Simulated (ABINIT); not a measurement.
# Ti2C (R-3m) in ABINIT: a series of runs

One crystal, Ti2C, is run at these levels: PW91, WC, LDA; tasks: single point, relaxation of cell and atoms.

All numbers are computed with ABINIT 10.8.3 (patched build); they aren't measurements. Logs are shortened: lines on timing, memory, paths and dates and some standing lists are left out, and cuts for length are marked. The log counts tension as positive stress, the text compression.

## (1) The structure

The structure is trigonal, space group R-3m (No. 166). Conventional cell: a = 3.081 Å, b = 3.081 Å, c = 14.441 Å, α = 90.00°, β = 90.00°, γ = 120.00°. Ti (site symmetry 3m) has 3 C at 2.11 Å as nearest neighbours. C (site symmetry -3m) is surrounded by 6 Ti at 2.11 Å.

The cell comes from a database or a generator and needn't be the stable form of this composition.

## (2) Single point, PW91

run.abi

```
pp_dirpath "./"
pseudos "Ti.GGA_PBE-JTH.xml, C.GGA_PBE-JTH.xml"

acell 3*1.0 Angstrom
rprim
     1.5406981810     0.8895225095     4.8137698526
    -1.5406981810     0.8895225095     4.8137698526
     0.0000000000    -1.7790450191     4.8137698526
ntypat 2
znucl 22 6
natom 3
typat 1 1 2
xred
     0.7545021700     0.7545021700     0.7545021700
     0.2454978300     0.2454978300     0.2454978300
     0.5000000000     0.5000000000     0.5000000000

ecut 23.0
pawecutdg 45.0
pawxcdev 0

kptopt 1
ngkpt 10 10 10
nshiftk 1
shiftk 0.0 0.0 0.0

ixc -109134

nband 18
occopt 3
tsmear 0.05 eV

nstep 100
tolvrs 1.0e-9

iomode 3
prtwf 0
prtden 0
prteig 0
prtebands 0
enunit 2
```

Potentials or basis: JTH PAW PBE v2.0.

On the command line:

```sh
> abinit run.abi > log 2>&1
```

run.abo:

```text
.Version 10.8.3 of ABINIT
 Symmetries : space group R-3 m (#166); Bravais hR (rhombohedral)
================================================================================
 Values of the parameters that define the memory need of the present run
     intxc =       0    ionmov =       0      iscf =      17    lmnmax =      18
     lnmax =       6     mgfft =      45  mpssoang =       3    mqgrid =    3001
     natom =       3  nloc_mem =       2    nspden =       1   nspinor =       1
    nsppol =       1      nsym =      12    n1xccc =       1    ntypat =       2
    occopt =       3   xclevel =       2
       mpw =        1429          nfft =       91125          nkpt =         116
 PAW method is used; the additional fine FFT grid is defined by:
   mgfftf=        60    nfftf =    216000
================================================================================
================================================================================

--------------------------------------------------------------------------------
------------- Echo of variables that govern the present computation ------------
--------------------------------------------------------------------------------
 -outvars: echo values of preprocessed input variables --------
            acell      1.8897261259E+00  1.8897261259E+00  1.8897261259E+00 Bohr
              amu      4.78800000E+01  1.20110000E+01
             ecut      2.30000000E+01 Hartree
           enunit           2
                       outvar_i_n : Printing only first  50 k-points.
              ixc     -109134
                       outvar_i_n : Printing only first  50 k-points.
         kptrlatt       10    0    0      0   10    0      0    0   10
          kptrlen      5.82299521E+01
            natom           3
            nband          18
            ngfft          45      45      45
          ngfftdg          60      60      60
             nkpt         116
            nstep         100
             nsym          12
           ntypat           2
                       prtocc : prtvol=0, do not print more k-points.
           occopt           3
        pawecutdg      4.50000000E+01 Hartree
         pawxcdev           0
           prtden           0
        prtebands           0
           prteig           0
            prtwf           0
            rprim      1.5406981810E+00  8.8952250950E-01  4.8137698526E+00
                      -1.5406981810E+00  8.8952250950E-01  4.8137698526E+00
                       0.0000000000E+00 -1.7790450191E+00  4.8137698526E+00
          spgroup         166
           tolvrs      1.00000000E-09
           tsmear      1.83746611E-03 Hartree
            typat      1  1  2
           useylm           1
                       outvars : Printing only first  50 k-points.
           xangst     -5.1673746920E-17 -7.5450476654E-11  1.0895999399E+01
                       2.4898289518E-17 -2.4549849184E-11  3.5453101588E+00
                       0.0000000000E+00 -5.0000256990E-11  7.2206547789E+00
            xcart     -9.7649229578E-17 -1.4258073695E-10  2.0590454732E+01
                       4.7050948192E-17 -4.6392491390E-11  6.6996652315E+00
                       0.0000000000E+00 -9.4486791936E-11  1.3645059982E+01
             xred      7.5450217000E-01  7.5450217000E-01  7.5450217000E-01
                       2.4549783000E-01  2.4549783000E-01  2.4549783000E-01
                       5.0000000000E-01  5.0000000000E-01  5.0000000000E-01
            znucl       22.00000    6.00000

================================================================================

 chkinp: Checking input parameters for consistency.

================================================================================
== DATASET  1 ==================================================================

--- !DatasetInfo
iteration_state: {dtset: 1, }
dimensions: {natom: 3, nkpt: 116, mband: 18, nsppol: 1, nspinor: 1, nspden: 1, mpw: 1429, }
cutoff_energies: {ecut:  23.0, pawecutdg:  45.0, }
electrons: {nelect:   2.80000000E+01, charge:   0.00000000E+00, occopt:   3.00000000E+00, tsmear:   1.83746611E-03, }
meta: {optdriver: 0, ionmov: 0, optcell: 0, iscf: 17, paral_kgb: 0, }
...

 Real(R)+Recip(G) space primitive vectors, cartesian coordinates (Bohr,Bohr^-1):
 R(1)=  2.9114976  1.6809539  9.0967067  G(1)=  0.1717329  0.0991501  0.0366433
 R(2)= -2.9114976  1.6809539  9.0967067  G(2)= -0.1717329  0.0991501  0.0366433
 R(3)=  0.0000000 -3.3619079  9.0967067  G(3)=  0.0000000 -0.1983001  0.0366433
 Unit cell volume ucvol=  2.6712079E+02 bohr^3
 Angles (23,13,12)=  3.49409414E+01  3.49409414E+01  3.49409414E+01 degrees

 Coarse grid specifications (used for wave-functions):

 getcut: wavevector=  0.0000  0.0000  0.0000  ngfft=  45  45  45
         ecut(hartree)=     23.000   => boxcut(ratio)=   2.10155

 Fine grid specifications (used for densities):

 getcut: wavevector=  0.0000  0.0000  0.0000  ngfft=  60  60  60
         ecut(hartree)=     45.000   => boxcut(ratio)=   2.04957

--- Pseudopotential description ------------------------------------------------
- pspini: atom type   1  psp file is ./Ti.GGA_PBE-JTH.xml
 Pseudopotential format is: paw10
 basis_size (lnmax)=  6 (lmn_size= 18), orbitals=   0   0   1   1   2   2
 Spheres core radius: rc_sph= 2.30802695
 Shapefunction is BESSEL type: shapef(r,l)=aa(1,l)*jl(q(1,l)*r)+aa(2,l)*jl(q(2,l)*r)
 Radius for shape functions =  2.01037111
 Compensation charge density is not taken into account in XC energy/potential

- pspini: atom type   2  psp file is ./C.GGA_PBE-JTH.xml
 Pseudopotential format is: paw10
 basis_size (lnmax)=  4 (lmn_size=  8), orbitals=   0   0   1   1
 Spheres core radius: rc_sph= 1.50736703
 Shapefunction is SIN type: shapef(r)=[sin(pi*r/rshp)/(pi*r/rshp)]**2
 Radius for shape functions =  1.30052589
 Compensation charge density is not taken into account in XC energy/potential

   1.55022937E+03                                ecore*ucvol(ha*bohr**3)
--------------------------------------------------------------------------------

================================================================================

--- !BeginCycle
iteration_state: {dtset: 1, }
solver: {iscf: 17, nstep: 100, nline: 4, wfoptalg: 10, }
tolerances: {tolvrs: 1.00E-09, }
...

[... 29 lines left out ...]
- [  0.0000000,  -3.3619079,   9.0967067, ]
lattice_lengths: [   9.69807,    9.69807,    9.69807, ]
lattice_angles: [ 34.941,  34.941,  34.941, ] # degrees, (23, 13, 12)
lattice_volume:   2.6712079E+02
convergence: {deltae:  7.560E-12, res2:  3.591E-10, residm:  1.077E-03, diffor: null, }
etotal    :  -1.23249150E+02
entropy   :   0.00000000E+00
fermie    :   2.87620867E-01
cartesian_stress_tensor: # hartree/bohr^3
- [ -2.37545201E-05,   0.00000000E+00,   0.00000000E+00, ]
- [  0.00000000E+00,  -2.37545198E-05,   1.50284035E-13, ]
- [  0.00000000E+00,   1.50284035E-13,  -3.19679227E-05, ]
pressure_GPa:   7.7943E-01
xred      :
- [  7.5450E-01,   7.5450E-01,   7.5450E-01, Ti]
- [  2.4550E-01,   2.4550E-01,   2.4550E-01, Ti]
- [  5.0000E-01,   5.0000E-01,   5.0000E-01,  C]
cartesian_forces: # hartree/bohr
- [ -1.72681199E-21,   1.69774824E-19,  -6.96587233E-04, ]
- [  1.72681199E-21,  -1.12442184E-19,   6.96587233E-04, ]
- [  8.77702449E-37,  -5.73326401E-20,  -0.00000000E+00, ]
force_length_stats: {min:   5.73326401E-20, max:   6.96587233E-04, mean:   4.64391489E-04, }
...

 Integrated electronic density in atomic spheres:
 ------------------------------------------------
 Atom  Sphere_radius  Integrated_density
    1        2.30803         10.27249589
    2        2.30803         10.27249589
    3        1.50737          2.47808882

================================================================================

 ----iterations are completed or convergence reached----

 Mean square residual over all n,k,spin=   21.727E-07; max=  10.772E-04
 reduced coordinates (array xred) for    3 atoms
       0.754502170000      0.754502170000      0.754502170000
       0.245497830000      0.245497830000      0.245497830000
       0.500000000000      0.500000000000      0.500000000000
 rms dE/dt=  5.1739E-03; max dE/dt=  6.3366E-03; dE/dt below (all hartree)
    1       0.006336649716      0.006336649716      0.006336649716
    2      -0.006336649716     -0.006336649716     -0.006336649716
    3       0.000000000000      0.000000000000      0.000000000000

 cartesian coordinates (angstrom) at end:
    1     -0.00000000000000    -0.00000000007545    10.89599939900184
    2      0.00000000000000    -0.00000000002455     3.54531015879816
    3      0.00000000000000    -0.00000000005000     7.22065477890000

 cartesian forces (hartree/bohr) at end:
    1     -0.00000000000000     0.00000000000000    -0.00069658723277
    2      0.00000000000000    -0.00000000000000     0.00069658723277
    3      0.00000000000000    -0.00000000000000    -0.00000000000000
 frms,max,avg= 3.2837437E-04 6.9658723E-04   0.000E+00  0.000E+00  0.000E+00 h/b

 cartesian forces (eV/Angstrom) at end:
    1     -0.00000000000000     0.00000000000000    -0.03581995571111
    2      0.00000000000000    -0.00000000000000     0.03581995571111
    3      0.00000000000000    -0.00000000000000    -0.00000000000000
 frms,max,avg= 1.6885689E-02 3.5819956E-02   0.000E+00  0.000E+00  0.000E+00 e/A
 length scales=  1.889726125908  1.889726125908  1.889726125908 bohr
              =  1.000000000000  1.000000000000  1.000000000000 angstroms
 Fermi (or HOMO) energy (hartree) =   0.28762   Average Vxc (hartree)=  -0.41982
 Eigenvalues (hartree) for nkpt= 116  k points:
 kpt#   1, nband= 18, wtk=  0.00100, kpt=  0.0000  0.0000  0.0000 (reduced coord)
  -1.79621   -1.79251   -0.93695   -0.91796   -0.91796   -0.91638   -0.91516   -0.91516
  -0.13037    0.10995    0.19336    0.19336    0.21356    0.30492    0.30492    0.32397
   0.35753    0.35753
      occupation numbers for kpt#   1
   2.00000    2.00000    2.00000    2.00000    2.00000    2.00000    2.00000    2.00000
   2.00000    2.00000    2.00000    2.00000    2.00000    0.00016    0.00016    0.00000
   0.00000    0.00000
 prteigrs : prtvol=0 or 1, do not print more k-points.

 Fermi (or HOMO) energy (eV) =   7.82656   Average Vxc (eV)= -11.42387
 Eigenvalues (   eV  ) for nkpt= 116  k points:
 kpt#   1, nband= 18, wtk=  0.00100, kpt=  0.0000  0.0000  0.0000 (reduced coord)
 -48.87749  -48.77662  -25.49582  -24.97889  -24.97889  -24.93606  -24.90265  -24.90265
  -3.54765    2.99182    5.26161    5.26161    5.81122    8.29723    8.29723    8.81581
   9.72885    9.72885
 prteigrs : prtvol=0 or 1, do not print more k-points.

--- !EnergyTerms
iteration_state     : {dtset: 1, }
comment             : Components of total free energy in Hartree
kinetic             :  1.87831974745997E+01
hartree             :  2.51733891979745E+01
xc                  : -8.70474688656298E+00
Ewald energy        : -8.99123832148150E+01
psp_core            :  5.80347707113125E+00
local_psp           : -7.47004906123997E+01
PAW spherical_terms :  3.09049242668557E-01
internal            : -1.23248507727404E+02
'-kT*entropy'       : -6.40311735755223E-04
total_energy        : -1.23249148039139E+02
total_energy_eV     : -3.35378017178111E+03
...

--- !EnergyTermsDC
iteration_state     : {dtset: 1, }
comment             : '"Double-counting" decomposition of free energy'
band_energy         : -1.64532022793204E+01
Ewald energy        : -8.99123832148150E+01
psp_core            :  5.80347707113125E+00
xc_dc               : -2.43491431415165E+01
PAW spherical_terms :  1.66274232569483E+00
internal            : -1.23248509238826E+02
'-kT*entropy'       : -6.40311735755223E-04
total_energy_dc     : -1.23249149550562E+02
total_energy_dc_eV  : -3.35378021290901E+03
...

--- !EnergyTermsWithPAWCore
iteration_state     : {dtset: 1, }
comment             : 'Components of total free energy, including PAW core contributions'
Total energy        : -1.74634988271075E+03
Total energy DC     : -1.74634988422217E+03
Total energy (eV)   : -4.75206011790658E+04
Total energy DC (eV): -4.75206012201937E+04
...

 Cartesian components of stress tensor (hartree/bohr^3)
  sigma(1 1)= -2.37545201E-05  sigma(3 2)=  1.50284035E-13
  sigma(2 2)= -2.37545198E-05  sigma(3 1)=  0.00000000E+00
  sigma(3 3)= -3.19679227E-05  sigma(2 1)=  0.00000000E+00

-Cartesian components of stress tensor (GPa)         [Pressure=  7.7943E-01 GPa]
- sigma(1 1)= -6.98882111E-01  sigma(3 2)=  4.42150896E-09
- sigma(2 2)= -6.98882101E-01  sigma(3 1)=  0.00000000E+00
- sigma(3 3)= -9.40528756E-01  sigma(2 1)=  0.00000000E+00

== END DATASET(S) ==============================================================
================================================================================

 -outvars: echo values of variables after computation  --------
            acell      1.8897261259E+00  1.8897261259E+00  1.8897261259E+00 Bohr
           etotal     -1.2324914955E+02
            fcart     -1.7268119860E-21  1.6977482430E-19 -6.9658723277E-04
                       1.7268119860E-21 -1.1244218421E-19  6.9658723277E-04
                       8.7770244861E-37 -5.7332640093E-20 -0.0000000000E+00
            rprim      1.5406981810E+00  8.8952250950E-01  4.8137698526E+00
                      -1.5406981810E+00  8.8952250950E-01  4.8137698526E+00
                       0.0000000000E+00 -1.7790450191E+00  4.8137698526E+00
           strten     -2.3754520128E-05 -2.3754519787E-05 -3.1967922663E-05
                       1.5028403480E-13  0.0000000000E+00  0.0000000000E+00
           xangst     -5.1673746920E-17 -7.5450476654E-11  1.0895999399E+01
                       2.4898289518E-17 -2.4549849184E-11  3.5453101588E+00
                       0.0000000000E+00 -5.0000256990E-11  7.2206547789E+00
             xred      7.5450217000E-01  7.5450217000E-01  7.5450217000E-01
                       2.4549783000E-01  2.4549783000E-01  2.4549783000E-01
                       5.0000000000E-01  5.0000000000E-01  5.0000000000E-01
 Calculation completed.
```

Wall time 4.5 min (1 thread of Arm Neoverse V1, shared host); peak memory 0.27 GiB.

What came out:

| Item | Value |
| --- | --- |
| Free energy | -3353.7802 eV |
| Pressure | 0.8 GPa |
| Largest force | 0.036 eV/Å |
| Band gap on the k mesh | none (metal or under the smearing width) |
| Valence electrons inside the program's atomic spheres | Ti 10.27; C 2.48 |

Forces on the atoms (eV/Å):
```
Ti   0.000  0.000 -0.036
Ti   0.000  0.000  0.036
C    0.000  0.000  0.000
```

Stress tensor (GPa, compression positive):
```
0.70 0.00 0.00
0.00 0.70 0.00
0.00 0.00 0.94
```

Caveat: the PAW data sets were made with another functional, which shifts forces and pressure a little.

## (3) Single point, WC

Changes to run.abi since step 2:

```diff
@@ -26,3 +26,3 @@
 
-ixc -109134
+ixc 23
```

Potentials or basis: JTH PAW PBE v2.0.

On the command line:

```sh
> abinit run.abi > log 2>&1
```

Run time: 4.3 min. Hardware: 1 thread of Arm Neoverse V1, shared host; peak memory 0.27 GiB.

It converged, with:

```yaml
Free_energy: -3349.8917 eV
Pressure: -3.7 GPa
Largest_force: 0.109 eV/Å
Band_gap_on_the_k_mesh: none (metal or under the smearing width)
Valence_electrons_inside_the_program's_atomic_spheres: Ti 10.27; C 2.46
```

Forces in eV/Å, atoms in the order of the input:
```
Ti   0.000  0.000  0.109
Ti   0.000  0.000 -0.109
C    0.000  0.000  0.000
```

Stress tensor (GPa, compression positive):
```
-3.84  0.00  0.00
 0.00 -3.84  0.00
 0.00  0.00 -3.33
```

Levels at points of the mesh, in eV from the Fermi level:
| k point | band 12 | band 13 | band 14 | band 15 | band 16 | band 17 |
| --- | --- | --- | --- | --- | --- | --- |
| (0.00, 0.00, 0.00) | -2.55 | -2.01 | 0.47 | 0.47 | 0.99 | 1.93 |
| (0.50, 0.00, 0.00) | -2.44 | -1.27 | -0.96 | 0.12 | 1.82 | 2.68 |
| (0.50, 0.50, 0.00) | -2.60 | -1.66 | -0.87 | 0.88 | 2.47 | 2.85 |
| (0.50, 0.50, 0.50) | -2.40 | -0.88 | 0.14 | 0.85 | 0.85 | 1.75 |

Caveat: the PAW data sets were made with another functional, which shifts forces and pressure a little.

## (4) Relaxation of cell and atoms, LDA

Changes to run.abi since step 3:

```diff
@@ -1,3 +1,3 @@
 pp_dirpath "./"
-pseudos "Ti.GGA_PBE-JTH.xml, C.GGA_PBE-JTH.xml"
+pseudos "Ti.LDA_PW-JTH.xml, C.LDA_PW-JTH.xml"
 
@@ -16,6 +16,9 @@
      0.5000000000     0.5000000000     0.5000000000
+chkprim 0
+chksymtnons 0
+tolsym 1.0e-6
 
-ecut 23.0
-pawecutdg 45.0
-pawxcdev 0
+ecut 19.0
+pawecutdg 38.0
+pawovlp -1
 
@@ -26,3 +29,3 @@
 
-ixc 23
+ixc 7
 
@@ -41 +44,8 @@
 enunit 2
+
+ionmov 2
+ntime 60
+tolmxf 5.0e-5
+optcell 2
+dilatmx 1.08
+ecutsm 0.5
```

Potentials or basis: JTH PAW LDA v2.0.

On the command line:

```sh
> abinit run.abi > log 2>&1
```

It took 21 min on 1 thread of Intel Xeon Platinum 8488C (Sapphire Rapids), shared host; peak memory 0.24 GiB.

The run converged. Its results:

* Free energy: -3355.0560 eV
* Relaxed volume: 12.52 Å³/atom
* Relaxed cell: a = 5.040 Å, b = 5.040 Å, c = 5.040 Å, α = 34.98°, β = 34.98°, γ = 34.98°
* Space group after relaxing (to 0.05 Å): R-3m (No. 166)
* Energy gained by relaxing: 17.6 meV/atom
* Ionic steps: 8
* Pressure after relaxing: 0.0 GPa
* Band gap on the k mesh: none (metal or under the smearing width)
* Valence electrons inside the program's atomic spheres: Ti 10.36; C 2.50

The path:
| step | energy change (eV) | largest force (eV/Å) | pressure (GPa) | volume (Å³) |
| --- | --- | --- | --- | --- |
| 1 | 0.0000 | 0.3405 | -8.72 | 39.58 |
| 2 | -0.0416 | 0.0194 | -3.55 | 38.54 |
| 3 | -0.0494 | 0.2200 | -0.03 | 37.86 |
| 4 | -0.0503 | 0.1878 | 0.03 | 37.81 |
| 5 | -0.0525 | 0.0111 | 0.01 | 37.61 |
| 6 | -0.0526 | 0.0018 | -0.01 | 37.60 |
| 7 | -0.0527 | 0.0075 | -0.02 | 37.57 |
| 8 | -0.0527 | 0.0019 | -0.01 | 37.57 |

Final structure:
```
Ti C
1.0
     1.51472    0.87452    4.72687
    -1.51472    0.87452    4.72687
     0.00000   -1.74905    4.72687
Ti C
2 1
Direct
  0.75365 0.75365 0.75365
  0.24635 0.24635 0.24635
  0.50000 0.50000 0.50000
```

Levels at points of the mesh, in eV from the Fermi level:
| k point | band 10 | band 11 | band 12 | band 13 | band 14 | band 15 | band 16 | band 17 | band 18 |
| --- | --- | --- | --- | --- | --- | --- | --- | --- | --- |
| (0.00, 0.00, 0.00) | -4.99 | -2.60 | -2.60 | -1.85 | 0.49 | 0.49 | 1.02 | 2.06 | 2.06 |
| (0.50, 0.00, 0.00) | -4.72 | -3.08 | -2.45 | -1.33 | -0.98 | 0.19 | 1.89 | 2.80 | 3.06 |
| (0.50, 0.50, 0.00) | -5.14 | -2.88 | -2.65 | -1.79 | -0.84 | 1.00 | 2.64 | 3.06 | 3.28 |
| (0.50, 0.50, 0.50) | -5.74 | -2.43 | -2.43 | -0.80 | 0.07 | 0.89 | 0.89 | 1.89 | 1.89 |

## (5) Summary

```tsv
task	level	potentials or basis	cell	cutoff (eV)	fine-grid cutoff	cell freedom (optcell)	cutoff smearing ecutsm (Ha)	optimiser (ionmov)	force stop (Ha/bohr)	gap on the mesh (eV)	pressure (GPa)	largest force (eV/Å)
single point	PW91	JTH PAW PBE v2.0	as given	626	1224.51 eV	-	-	-	-	none	0.8	0.04
single point	WC	JTH PAW PBE v2.0	as given	626	1224.51 eV	-	-	-	-	none	-3.7	0.11
relaxation of cell and atoms	LDA	JTH PAW LDA v2.0	relaxed	517	1034.03 eV	2	0.5	2	5e-05	none	0.0	-
```

Alike in all rows: no spin polarisation; k mesh 10 × 10 × 10; smearing fermi-dirac 0.05 eV.

Caveats: the PAW data sets were made with another functional, which shifts forces and pressure a little (some runs).

Total energies depend on the potentials used, so only differences within one code and one set of settings carry meaning.
